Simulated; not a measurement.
**RhTe: pressure against volume**

RhTe, P6_3/mmc, a = 4.020 Å, c = 5.709 Å. The structure is a COD entry; whether it is the stable form wasn't checked. The program: r2SCAN, PAW, 500 eV, Γ-centred 12×12×8 mesh on 4 atoms, Gaussian smearing 0.10 eV; no spin polarisation. Shape and atoms are relaxed at each volume; pressure is positive in compression.

```
V (Å³/atom) P (GPa)
     17.581    23.72
     18.181    16.07
     18.780     9.70
     19.379     4.41
     19.979     0.00
     20.578    -3.67
     21.177        ?
     21.976    -9.99
```

Problem. Take V0 = 19.979 Å³/atom, fit the third-order Birch–Murnaghan form to the other rows, and predict the missing pressure.

Solution. With the Eulerian strain f = ½[(V0/V)^(2/3) − 1] and y = P/[3f(1 + 2f)^(5/2)], the form is the line y = B0 + 1.5 B0 (B0′ − 4) f. Rows (f, y): 0.04449, 143.6; 0.03244, 141.1; 0.02106, 138.5; 0.01027, 136.0; -0.00975, 131.8; -0.03077, 126.8. Means f = 0.01129, y = 136.30; Σ(Δf)² = 0.003858, ΣΔfΔy = 0.8599; the slope is their ratio. y = 133.8 + 222.9 f GPa, so B0 = 133.8 GPa and B0′ = 4 + 2 × (222.9)/(3 × 133.8) = 5.11. At V = 21.177, f = -0.01904, y = 129.56 and P = -6.72 GPa. The run gave -6.72 GPa, the same to the digits shown.

Wall times with 4 atoms in the input, where recorded: r2SCAN fixed-volume relaxation (7 runs), 81 s to 1.9 min each; r2SCAN cell relaxation, 3.9 min. They ran on one thread of Arm Neoverse V1. This isn't a like-for-like benchmark. The hosts were shared, so the times are rough. The program was a development build.
